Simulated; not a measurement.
Cs2LiIrC6N6 — ¹⁴N nuclear quadrupole resonance

Cell: a Materials Project structure (computed, not necessarily an observed phase), atoms as given.

```xyz
16
Lattice="0.0000 5.4298 5.4298 5.4298 0.0000 5.4298 5.4298 5.4298 0.0000" Properties=species:S:1:pos:R:3 pbc="T T T"
Cs    8.1448    8.1448    8.1448
Cs    2.7149    2.7149    2.7149
Li    5.4298    5.4298    5.4298
Ir    0.0000    0.0000    0.0000
C     2.0216    5.4298    5.4298
C     5.4298    8.8381    5.4298
C     5.4298    5.4298    8.8381
C     8.8381    5.4298    5.4298
C     5.4298    5.4298    2.0216
C     5.4298    2.0216    5.4298
N     7.6637    5.4298    5.4298
N     5.4298    5.4298    3.1960
N     5.4298    5.4298    7.6637
N     5.4298    7.6637    5.4298
N     3.1960    5.4298    5.4298
N     5.4298    3.1960    5.4298
```

Atoms are numbered from 1 in the order listed; like atoms form one site, named after its first atom.

The numbers come from a DFT calculation (r2SCAN, plane waves and PAW, scalar-relativistic, 500 eV cutoff, Γ-centred 5×5×5 k-points, Fermi–Dirac smearing 0.05 eV).

¹⁴N: I = 1, Q = 20.44 mb (year-2017 value). Static lattice, zero field.

Q: Predict the zero-field ¹⁴N lines of each site.

A: For I = 1 the lines are ν± = (3/4)|C_Q|(1 ± η/3) and ν₀ = |C_Q|η/2.

| site | atoms | V_zz (10²¹ V/m²) | C_Q (MHz) | η | line frequencies (MHz) |
| --- | --- | --- | --- | --- | --- |
| N | 11, 12, 13, 14, 15, 16 | -7.70 | -3.81 | 0.00 | 2.85 |

An axis of threefold or higher order runs through N, so V_zz lies along it and η is zero.

The largest force is 1.3 eV/Å, so the atoms aren't at the calculated equilibrium and relaxing them would move these values.

Run time: the run behind this (16 atoms in its input) needed 59 s (wall time) on one thread of Arm Neoverse V1. Launch command: `dft run input.yaml --threads 1 --pin off --max-ram 2560MiB --backend cpu --events-out ev --progress --plain --runs-dir out`. The host was shared, so the time is rough. The program was a development build.
